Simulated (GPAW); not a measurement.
ZnSe (Stilleite):

```
Se Zn
1.0
     0.00000    2.83380    2.83380
     2.83380    0.00000    2.83380
     2.83380    2.83380    0.00000
Se Zn
1 1
Direct
  0.75000 0.75000 0.75000
  0.00000 0.00000 0.00000
```

* Program: GPAW 26.7.0
* Task: relaxation of cell and atoms
* Functional: PBE
* Potentials or basis: GPAW PAW data sets (gpaw-data 1.2.1)
* Cutoff: 600 eV
* Basis: pw
* k mesh: 8 × 8 × 8
* Occupations: fermi-dirac, width 0.05 eV
* Spin: no spin polarisation

At the start: pressure 2.1 GPa; volume 22.76 Å³/atom.

Where does the relaxation end?

Over 3 steps the energy falls by 5.0 meV/atom and the volume is 23.51 Å³/atom (+3.3 %); space group F-43m (No. 216, to 0.05 Å).

The path:
| step | energy change (eV) | largest force (eV/Å) | pressure (GPa) | volume (Å³) |
| --- | --- | --- | --- | --- |
| 1 | 0.0000 | 0.0000 | 2.09 | 45.51 |
| 2 | -0.0034 | 0.0000 | 1.67 | 45.80 |
| 3 | -0.0100 | 0.0000 | 0.06 | 47.02 |

Final structure:
```cif
data_structure
_symmetry_space_group_name_H-M 'P 1'
_symmetry_Int_Tables_number 1
_cell_length_a 4.0515
_cell_length_b 4.0515
_cell_length_c 4.0515
_cell_angle_alpha 60.000
_cell_angle_beta 60.000
_cell_angle_gamma 60.000
_cell_volume 47.02
loop_
_atom_site_label
_atom_site_type_symbol
_atom_site_fract_x
_atom_site_fract_y
_atom_site_fract_z
_atom_site_occupancy
Se1 Se 0.75000 0.75000 0.75000 1
Zn1 Zn 0.00000 0.00000 0.00000 1
```

Caveat: the real-space grid changes only in steps as the cell moves.

The PBE cell relaxation behind this (2 atoms in its input) needed 56 s of wall time on one thread of Intel Xeon Platinum 8259CL (Skylake/Cascade Lake). The host was shared, so the time is rough.
